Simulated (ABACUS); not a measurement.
# VO2: equation of state with PBEsol

Crystal: VO2.

```
CELL_PARAMETERS angstrom
2.51207 -1.53360 0.00000
2.51207 1.53360 0.00000
-1.55291 0.00000 4.80323
ATOMIC_POSITIONS crystal
V 0.00000 0.00000 0.00000
O 0.26167 0.26167 0.79892
O 0.73833 0.73833 0.20108
```

The cell comes from a database or a generator and needn't be the stable form of this composition.

```json
{
  "Program": "ABACUS 3.10.1",
  "Task": "equation of state",
  "Functional": "PBEsol",
  "Potentials or basis": "unnamed-code NC PBE",
  "Cutoff": "1252 eV",
  "Density cutoff": "5007 eV",
  "Basis": "plane waves",
  "k mesh": "8 × 8 × 5",
  "Occupations": "fermi-dirac, width 0.05 eV",
  "Spin": "collinear spin, ferromagnetic start",
  "Starting moments": "[2.0, 0.0, 0.0] μB",
  "Radial cutoff of the potentials (pseudo_rcut)": "7 bohr",
  "SCF threshold on the density": "1e-08",
  "Max SCF steps": "100",
  "Eigensolver": "dav",
  "Mixing": "broyden",
  "Mixing share": "0.4",
  "Symmetry key": "1"
}
```

```
Equilibrium volume                        : 11.45 Å³/atom (rough: see the caveat)
Bulk modulus at fixed shape and positions : 208 GPa (rough)
```

Energy against volume, from the lowest point:
```
volume (Å³/atom)  energy (meV/atom)
          11.596               0.00
          12.090              19.67
          12.583              59.92
          13.077             116.44
```

All runs of the series together: 5.9 min on 4 threads of Intel(R) Xeon(R) Platinum 8375C CPU @ 2.90GHz (Ice Lake), with other jobs on the host.

Caveat: the minimum lies near or beyond the end of the volumes run; the cell was scaled at fixed shape and fractional positions, which overstates the stiffness of a crystal with free parameters, most of all of layers and chains; the potentials were made for another functional, which shifts forces and pressure.
